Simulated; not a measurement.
Mg2TiO4 (Imma) from a database structure, relaxed with r2SCAN. It is orthorhombic, Imma (No. 74); conventional cell a = 5.932 Å, b = 5.970 Å, c = 8.461 Å, 10.70 Å³ an atom. Mg has 4 O at 1.96–2.01 Å; Mg has 6 O at 2.05–2.10 Å; Ti has 6 O at 1.92–2.00 Å and 2 Ti at 2.99 Å; O has 2 Ti at 2.00 Å and 2 Mg at 2.01–2.10 Å; O has 1 Ti at 1.92 Å and 3 Mg at 1.96–2.05 Å.

```
CELL_PARAMETERS angstrom
-2.96616 2.98503 4.23029
2.96616 -2.98503 4.23029
2.96616 2.98503 -4.23029
ATOMIC_POSITIONS crystal
Mg 0.38598 0.13598 0.25000
Mg 0.00000 0.50000 0.00000
Mg 0.00000 0.00000 0.50000
Mg 0.61402 0.86402 0.75000
Ti 0.50000 0.50000 0.00000
Ti 0.00000 0.50000 0.50000
O 0.24789 0.27320 0.52531
O 0.24789 0.72258 0.97469
O 0.78750 0.27281 0.51469
O 0.25811 0.27281 0.98531
O 0.74189 0.72719 0.01469
O 0.75211 0.27742 0.02531
O 0.21250 0.72719 0.48531
O 0.75211 0.72680 0.47469
```

4 runs of a plane-wave code on this cell differ in the functional (and in the settings that go with it). Levels are in eV from each run's valence top; v1 is the last filled band, c1 the first empty one.

Run A, mean stress 0.0 GPa (compression positive):
```
point     v2     v1    c1    c2
    Γ  -0.04  -0.03  3.13  3.82
    X  -0.13  -0.08  3.21  4.01
   F₂  -0.22  -0.21  3.29  3.98
   Y₀  -0.17  -0.05  3.47  4.05
```

Run B, mean stress -1.3 GPa (compression positive):
```
point     v2     v1    c1    c2
    Γ  -0.06  -0.04  5.12  5.81
    X  -0.19  -0.09  5.22  6.08
   F₂  -0.28  -0.23  5.30  6.04
   Y₀  -0.22  -0.06  5.51  6.13
```

Run C, mean stress +4.6 GPa (compression positive):
```
point     v2     v1    c1    c2
    Γ  -0.02  -0.02  2.74  3.44
    X  -0.14  -0.08  2.82  3.63
   F₂  -0.22  -0.20  2.91  3.60
   Y₀  -0.17  -0.05  3.09  3.67
```

Run D, mean stress -1.2 GPa (compression positive):
```
point     v2     v1    c1    c2
    Γ  -0.07  -0.04  4.36  5.05
    X  -0.17  -0.08  4.45  5.31
   F₂  -0.27  -0.23  4.54  5.27
   Y₀  -0.21  -0.06  4.74  5.36
```

**Question.** Match the runs to PBE, r2SCAN, HSE06, PBE0.

**Answer.** A is r2SCAN, B is PBE0, C is PBE, D is HSE06. In order of the gap: PBE 2.74, r2SCAN 3.13, HSE06 4.36, PBE0 5.12 eV. The stress vanishes for r2SCAN, which relaxed the cell.

Calculated for a static, non-magnetic cell.

The stress of a hybrid is loosely converged in these runs.

The meshes of the hybrids are coarse, so their gaps aren't converged to the digits shown.

Wall-clock times with 14 atoms in the input: r2SCAN single point, 4.1 s; PBE band structure, 8.1 s; PBE relaxation, 16 s; r2SCAN relaxation, 23 s; PBE0 single point, 85 s; HSE06 single point, 89 s. They ran on one NVIDIA H100 GPU, with 2 threads of AMD EPYC 7R13 (Zen 3). The times give a sense of scale, and aren't a controlled comparison. The hosts were shared, and the program was a development build.
